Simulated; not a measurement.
# TiZn3 (Pm-3m): further runs, part 2 of 2

The steps go on from the part before.

### 4 Relaxation of cell and atoms, PBEsol

The input, input.yaml:

```yaml
crystal:
  lattice:
    - [3.88083322, 0.0, 0.0]
    - [0.0, 3.88083322, 0.0]
    - [0.0, 0.0, 3.88083322]
  atoms:
    - { symbol: Zn, position: [0.5, 0.0, 0.5] }
    - { symbol: Zn, position: [0.5, 0.5, 0.0] }
    - { symbol: Zn, position: [0.0, 0.5, 0.5] }
    - { symbol: Ti, position: [0.0, 0.0, 0.0] }
hamiltonian:
  xc: pbesol
  pseudopotentials: { kind: paw }
kpoints:
  mp_grid: { grid: [7, 7, 7] }
scf:
  occupations: { method: fermi_dirac, width: 0.05 }
output:
  forces: true
  stress: true
  eigenvalues: true
relax:
  f_tol: 0.01
  max_steps: 40
  cell: { stress_tol: 0.05 }
```

Potentials or basis: built-in PAW.

Launch:

```sh
$ dft run input.yaml --threads 2 --pin off --max-ram 5632MiB --backend cpu --events-out ev --progress --plain --runs-dir out
```

The log of the run:

```text
Warning: RAYON_NUM_THREADS=2 ignored (pool sized by the plan → 2); use --threads N
Engine: dft, aarch64-unknown-linux-gnu
Pseudopotentials: kind: paw
Pseudopotential: Zn, paw, valence charge 12, recommended cutoff 420 eV (normal), Zn.paw
Pseudopotential: Ti, paw, valence charge 12, recommended cutoff 420 eV (normal), Ti.paw
Functional definition: PBEsol
  exchange = pbesol_x
  correlation = pbesol_c
Crystal: 4 atoms, lattice volume = 58.449 Å³
Basis set: ecut = 420 eV, 1189 PW (Γ), exchange–correlation on 54×54×54 points (8 copies of the dense FFT grid, shifted against one another)
Bands: 29, of which v1, the nominal top of the filled ones, is band 24 counted from 1 (23 counted from 0)
Symmetry: 48 space group operations
Space group: Pm-3m (ITA 221), of the structure as read, at distance tolerance 3.9e-5 Å
k-points: 20 of 343
Non-local potential: Zn, projectors of the file, l = 0: 2, l = 1: 2, l = 2: 3, l = 3: 1
Non-local potential: Ti, projectors of the file, l = 0: 3, l = 1: 2, l = 2: 3, l = 3: 1
[... 63 lines left out ...]
  E_ewald      = -4932.500278
  E_core_change = 2.531449  (= ΣΔE_core)
  E_smearing   = -0.028374  (= −TS)
  E_closure    = -0.000000  (closes the sum)
  Σ components = -12317.479545   (vs F -12317.479545, Δ=0.00e0)
--- Forces (eV/Å), atoms counted from 1 ---
  atom   1  Zn    -0.00000000     0.00000000     0.00000000
  atom   2  Zn    -0.00000000    -0.00000000     0.00000000
  atom   3  Zn     0.00000000    -0.00000000    -0.00000000
  atom   4  Ti    -0.00000000     0.00000000     0.00000000
  max |Σ_I F_I| component: 8.28e-30 eV/Å
--- Stress (GPa, compression-positive) ---
        0.019139      -0.000000      -0.000000
       -0.000000       0.019139      -0.000000
       -0.000000      -0.000000       0.019139
  P = ⅓ Tr σ = 0.0191 GPa (0.191 kbar)
--- Band table (eV; the first three rows and the last of 20) ---
  k-point 0: bands = ["-43.9500", "-20.3302", "-20.3302", "-20.3302", "2.8766", "4.6797", "4.8502", "4.8502", "4.8502", "4.8902", "4.8902", "5.6047", "5.6047", "5.6047", "5.9019", "5.9019", "6.1239", "6.1989", "6.1989", "6.1989", "11.7387", "11.7387", "12.6591", "12.6591", "12.6591", "14.0734", "14.0734", "14.0734", "18.2527"]
  k-point 1: bands = ["-43.9498", "-20.3352", "-20.3300", "-20.3300", "3.0936", "4.7323", "4.8753", "4.8954", "4.8954", "4.9216", "4.9571", "5.5817", "5.6124", "5.6124", "5.8670", "5.9037", "6.0911", "6.1112", "6.1112", "6.1990", "10.4512", "11.7852", "12.5035", "12.5035", "13.1873", "14.0700", "14.4112", "14.4112", "17.8531"]
  k-point 2: bands = ["-43.9493", "-20.3464", "-20.3296", "-20.3296", "3.7078", "4.8704", "4.9391", "5.0044", "5.0268", "5.0268", "5.1298", "5.5226", "5.6179", "5.6179", "5.7836", "5.9006", "5.9007", "5.9007", "6.0037", "6.1991", "8.5338", "11.9069", "12.2235", "12.2235", "13.6999", "14.0622", "15.2693", "15.2693", "16.9979"]
  k-point 19: bands = ["-43.9469", "-20.3488", "-20.3484", "-20.3484", "4.7359", "4.7911", "4.7911", "4.8700", "5.3619", "5.3619", "5.4035", "5.5750", "5.6365", "5.6365", "5.7239", "5.7239", "6.0620", "6.0620", "6.1289", "8.5295", "9.9550", "9.9550", "10.4460", "11.1987", "11.1987", "11.6888", "14.5159", "14.5159", "16.6694"]
--- Relaxed structure (2 steps of the walk, 2 accepted, 1 SCFs on fresh bases) ---
  F+E_penalty+E_count = -12317.47954508 eV   max|allowed force component| = 6.245e-30 eV/Å   (the final SCF, on the basis selected at the relaxed cell)
  cell:  # Å, volume = 57.2810 Å³
    - [3.8548141502445734, 6.419766481290786e-35, 1.925929944387236e-34]
    - [6.419766481290786e-35, 3.8548141502445734, 0.0]
    - [1.925929944387236e-34, 0.0, 3.8548141502445734]
  atoms:
    - { symbol: Zn, position: [0.5, -3.683232567772911e-36, 0.5] }
    - { symbol: Zn, position: [0.5, 0.5, 6.461811522408309e-38] }
    - { symbol: Zn, position: [8.529591209579374e-36, 0.5, 0.5] }
    - { symbol: Ti, position: [-1.1889733201231854e-35, 3.9417050286692553e-36, -4.523268065686031e-37] }
```

It took 3.2 s on 2 threads of Arm Neoverse V2, shared host; peak memory 0.36 GiB.

Results:

```
Free energy                            : -12317.4795 eV
Relaxed volume                         : 14.32 Å³/atom
Relaxed cell                           : a = 3.855 Å, b = 3.855 Å, c = 3.855 Å, α = 90.00°, β = 90.00°, γ = 90.00°
Space group after relaxing (to 0.05 Å) : Pm-3m (No. 221)
Energy gained by relaxing              : 2.0 meV/atom
Ionic steps                            : 3
Pressure after relaxing                : 0.0 GPa
Band gap on the k mesh                 : none (metal or under the smearing width)
```

Step by step:
```csv
step,energy change (eV),largest force (eV/Å),volume (Å³)
1,0.0000,0.0000,58.45
2,-0.0086,0.0000,57.28
3,-0.0080,0.0000,57.28
```

Final structure:
```
Zn Ti
1.0
     3.85481    0.00000    0.00000
     0.00000    3.85481    0.00000
     0.00000    0.00000    3.85481
Zn Ti
3 1
Direct
  0.50000 0.00000 0.50000
  0.50000 0.50000 0.00000
  0.00000 0.50000 0.50000
  0.00000 0.00000 0.00000
```

Levels at points of the mesh, in eV from the Fermi level:
| k point | band 21 | band 22 | band 23 | band 24 | band 25 | band 26 | band 27 | band 28 |
| --- | --- | --- | --- | --- | --- | --- | --- | --- |
| (0.00, 0.00, 0.00) | -0.71 | -0.71 | 0.21 | 0.21 | 0.21 | 1.62 | 1.62 | 1.62 |

Caveat: the plane-wave basis is chosen anew once the cell has moved, so the energies of steps on either side of that aren't comparable; the PAW data sets come from PBE, with cores solved anew for the run's functional, which leaves a small shift of forces and pressure.

### 5 Relaxation of cell and atoms, RPBE

input.yaml, as its differences from that of step 4:

```diff
@@ -11,3 +11,3 @@
 hamiltonian:
-  xc: pbesol
+  xc: rpbe
   pseudopotentials: { kind: paw }
```

Launch:

```sh
$ dft run input.yaml --threads 2 --pin off --max-ram 5632MiB --backend cpu --events-out ev --progress --plain --runs-dir out
```

Wall time 4.5 s (2 threads of Arm Neoverse V2, shared host); peak memory 0.36 GiB.

It converged, with:

* Free energy: -12478.0998 eV
* Relaxed volume: 15.61 Å³/atom
* Relaxed cell: a = 3.967 Å, b = 3.967 Å, c = 3.967 Å, α = 90.00°, β = 90.00°, γ = 90.00°
* Space group after relaxing (to 0.05 Å): Pm-3m (No. 221)
* Energy gained by relaxing: 20.4 meV/atom
* Ionic steps: 4
* Pressure after relaxing: 0.0 GPa
* Band gap on the k mesh: none (metal or under the smearing width)

Step by step:
| step | energy change (eV) | largest force (eV/Å) | volume (Å³) |
| --- | --- | --- | --- |
| 1 | 0.0000 | 0.0000 | 58.45 |
| 2 | -0.0785 | 0.0000 | 62.24 |
| 3 | -0.0786 | 0.0000 | 62.43 |
| 4 | -0.0815 | 0.0000 | 62.43 |

Final structure:
```
Zn Ti
1.0
     3.96708    0.00000    0.00000
     0.00000    3.96708    0.00000
     0.00000    0.00000    3.96708
Zn Ti
3 1
Direct
  0.50000 0.00000 0.50000
  0.50000 0.50000 0.00000
  0.00000 0.50000 0.50000
  0.00000 0.00000 0.00000
```

Levels at points of the mesh, in eV from the Fermi level:
| k point | band 20 | band 21 | band 22 | band 23 | band 24 | band 25 | band 26 | band 27 | band 28 | band 29 |
| --- | --- | --- | --- | --- | --- | --- | --- | --- | --- | --- |
| (0.00, 0.00, 0.00) | -6.27 | -0.76 | -0.76 | 0.22 | 0.22 | 0.22 | 1.41 | 1.41 | 1.41 | 5.10 |

Caveat: the plane-wave basis is chosen anew once the cell has moved, so the energies of steps on either side of that aren't comparable; the PAW data sets come from PBE, with cores solved anew for the run's functional, which leaves a small shift of forces and pressure.

### 6 Overview

```tsv
level	gap on the mesh (eV)	pressure (GPa)	relaxed volume (Å³/atom)
LDA	none	0.0	13.78
PBE	none	0.0	15.08
PBEsol	none	0.0	14.32
RPBE	none	0.0	15.61
```

Alike in all rows: task relaxation of cell and atoms; potentials or basis built-in PAW; no spin polarisation; cell relaxed; k mesh 7 × 7 × 7; cutoff (eV) 420; smearing fermi-dirac 0.05 eV.

Caveats: the plane-wave basis is chosen anew once the cell has moved, so the energies of steps on either side of that aren't comparable; the PAW data sets come from PBE, with cores solved anew for the run's functional, which leaves a small shift of forces and pressure (some runs).

Absolute energies hang on the potentials; compare differences alone.
